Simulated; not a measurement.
The system is ZrCu.

```
Zr Cu
1.0
     3.25266    0.00000    0.00000
     0.00000    3.25266    0.00000
     0.00000    0.00000    3.25266
Zr Cu
1 1
Direct
  0.50000 0.50000 0.50000
  0.00000 0.00000 0.00000
```

The cell comes from a database or a generator and needn't be the stable form of this composition.

Base run:

- Program: an electronic-structure code
- Functional: PBEsol
- Potentials or basis: all-electron LAPW, scalar-relativistic
- Cutoff: 226 eV
- Density cutoff: 906 eV
- Basis error allowed: 0.001 eV/atom
- k mesh: 8 × 8 × 8
- Occupations: gaussian, width 0.1 eV
- Spin: no spin polarisation

Its results: pressure -3.1 GPa.

Problem. The run is repeated on the same cell with these changes: functional from PBEsol to LDA; occupations from gaussian, width 0.1 eV to gaussian, width 0.05 eV. What comes out?

Solution. Pressure -7.0 GPa.

Not every run made on this cell is shown here.

Wall-clock times with 2 atoms in the input: PBEsol single point, 12 s; LDA band structure, 25 s. They ran on one thread of Intel Xeon at 2.7 GHz. The times give a sense of scale, and aren't a controlled comparison. The hosts were shared with other jobs. The program was a development build.
